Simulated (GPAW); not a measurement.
The system is Cr.

```
CELL_PARAMETERS angstrom
2.71400 0.00000 0.00000
-1.35700 2.35039 0.00000
0.00000 0.00000 4.41000
ATOMIC_POSITIONS crystal
Cr 0.66667 0.33333 0.75000
Cr 0.33333 0.66667 0.25000
```

This isn't the form of Cr at room conditions, which is bcc.

Base run:

```yaml
Program: GPAW 26.7.0
Functional: PBEsol
Potentials_or_basis: PAW data sets generated in the run's folder for this functional
Cutoff: 600 eV
Basis: pw
k_mesh: 10 × 10 × 5
Occupations: fermi-dirac, width 0.05 eV
Spin: collinear spin, ferromagnetic start
Starting_moments: "[3.0, 3.0] μB"
Hubbard_terms: Cr d U = 3 eV
```

Its results: pressure 37.2 GPa; net moment 8.28 μB per cell; site moments Cr +3.59 μB.

The run is repeated on the same cell with these changes: hubbard terms from Cr d U = 3 eV to Cr d U = 8 eV. What comes out?

Pressure 53.3 GPa; net moment 9.58 μB per cell; site moments Cr +4.15 μB.

Caveats: the pressure on the cell as given is tens of GPa; the U is typed as a test and isn't derived for this compound.

Time and hardware: of two timed runs behind this (PBEsol+U band structure; inputs of 2 atoms), the shorter needed 53 s of wall time and the longer 65 s, on one thread of AMD EPYC 7R43 (Zen 3). The hosts were shared with other jobs, which can slow a run.
